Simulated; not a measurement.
Starting structure of a cell relaxation (symmetry kept):

```
Ni Ge
1.0
     3.57792    0.00000    0.00000
     0.00000    3.57792    0.00000
     0.00000    0.00000    3.57792
Ni Ge
3 1
Direct
  0.50000 0.00000 0.50000
  0.00000 0.50000 0.50000
  0.50000 0.50000 0.00000
  0.00000 0.00000 0.00000
```

Theory: DFT PBE+D3(BJ), scalar-relativistic, plane waves, PAW.

Settings: cutoff 420 eV, Γ-centred mesh 12×12×12 on the computed 4-atom cell, Gaussian smearing of 0.10 eV; no spin polarisation.

What does it relax to?

The volume falls by 0.40 Å³/atom to 11.05 Å³/atom, and the energy falls by 8.7 meV/atom. Final structure:
```xyz
4
Lattice="3.5359 0.0000 0.0000 0.0000 3.5359 0.0000 0.0000 0.0000 3.5359" Properties=species:S:1:pos:R:3 pbc="T T T"
Ni    1.7679    0.0000    1.7679
Ni    0.0000    1.7679    1.7679
Ni    1.7679    1.7679    0.0000
Ge    0.0000    0.0000    0.0000
```

Course of the relaxation (steps run on the plane waves of an earlier cell, and the basis is chosen afresh near the end, so energy and pressure can step there; trial steps that raised the energy were taken back; energies are free energies):

```json
{"step": "1", "E − E_final (meV/atom)": "8.7", "P (GPa)": "-6.78", "V (Å³/atom)": "11.45"}
{"step": "2", "E − E_final (meV/atom)": "1.3", "P (GPa)": "-2.89", "V (Å³/atom)": "11.21"}
{"step": "3", "E − E_final (meV/atom)": "-0.2", "P (GPa)": "0.23", "V (Å³/atom)": "11.04"}
{"step": "4", "E − E_final (meV/atom)": "-0.2", "P (GPa)": "-0.01", "V (Å³/atom)": "11.05"}
{"step": "5", "E − E_final (meV/atom)": "0.0", "P (GPa)": "0.02", "V (Å³/atom)": "11.05"}
```

Cost: 1 run of about 0.86 core-minutes, on Intel Xeon Platinum 8175M (Skylake/Cascade Lake) (shared hosts).